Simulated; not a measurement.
# YCuO2: properties at the relaxed cell

An exercise on one series of results from a longer session: the logs are not shown, and one member is left open.

Program: an electronic-structure code. Level of theory: DFT r2SCAN, scalar-relativistic, plane waves, PAW. These are calculated values, not measurements.

### The system as given

It takes space group R-3m (No. 166, trigonal). The conventional cell has a = 3.532 Å, b = 3.532 Å, c = 17.001 Å, α = 90.00°, β = 90.00°, γ = 120.00°. Around Y (site symmetry -3m) lie 6 O at 2.28 Å. Cu (site symmetry -3m) is surrounded by 2 O at 1.81 Å. Around O (site symmetry 3m) lie 1 Cu at 1.81 Å and 3 Y at 2.28 Å.

As a file:

```xyz
4
Lattice="1.7662 1.0197 5.6670 -1.7662 1.0197 5.6670 0.0000 -2.0394 5.6670" Properties=species:S:1:pos:R:3 pbc="T T T"
Y     0.0000    0.0000    8.5005
Cu    0.0000    0.0000    0.0000
O     0.0000    0.0000    1.8084
O     0.0000    0.0000   15.1926
```

It goes back to an entry of the Materials Project, which need not be the stable form.

It is the result of an earlier relaxation at this level (volume 15.31 Å³/atom; gap on the mesh: 3.02 eV).

The first run:

File input.yaml:

```yaml
crystal:
  lattice:
    - [1.7483709895, 1.0094224614, 5.60977091]
    - [-1.7483709895, 1.0094224614, 5.60977091]
    - [0.0, -2.0188449229, 5.60977091]
  atoms:
    - { symbol: "Y", position: [0.5, 0.5, 0.5] }
    - { symbol: Cu, position: [0.0, 0.0, 0.0] }
    - { symbol: O, position: [0.1063709557, 0.1063709557, 0.1063709557] }
    - { symbol: O, position: [0.8936290443, 0.8936290443, 0.8936290443] }
basis:
  ecutwfc: 500
kpoints:
  mp_grid: { grid: [9, 9, 9] }
hamiltonian:
  xc: r2scan
scf:
  occupations: { method: gaussian, width: 0.02 }
output:
  forces: true
  stress: true
  eigenvalues: true
relax:
  adjacent_minimum: "off"
  f_tol: 0.01
  max_steps: 30
  cell: { stress_tol: 0.1, fix: [volume] }
```

Steps of the session up to this table: The cell scaled to 0.97 of its volume; Volume × 1.03; Point at V/V0 = 0.94; Volume × 1.06.

One table of the session follows, with a row left open; its other results are not shown here.

It belongs to the step «Equation of state». 

```
volume (Å³/atom)  energy above the lowest point (meV/atom)  pressure (GPa)  gap on the mesh (eV)
          14.391                                      23.7            8.72                  3.02
          14.851                                         ?               ?                     ?
          15.310                                       0.0            0.01                  3.02
          15.769                                       5.0           -3.44                  2.96
          16.228                                      19.3           -6.41                  2.88
```

**Question.** Estimate the row for volume (Å³/atom) = 14.851.

Worked estimate for «energy above the lowest point (meV/atom)». A straight line through the neighbours (14.391, 23.7) and (15.310, 0.0) gives 23.7 + (0.0 − 23.7) × (14.851 − 14.391) / (15.310 − 14.391) = 11.8; a parabola fitted to 3 rows on both sides gives 6.2.

**Answer.** energy above the lowest point (meV/atom): 5.6; pressure (GPa): 4.04; gap on the mesh (eV): 3.03. In «energy above the lowest point (meV/atom)» the line misses by +6.2 and the parabola by +0.6.

Wall times with 4 atoms in the input, where recorded: r2SCAN cell relaxation, 71 s; r2SCAN fixed-volume relaxation (4 runs), 76 to 84 s each. They ran on one thread (processor not recorded). Each time covers all that its run computed. The program was a development build.
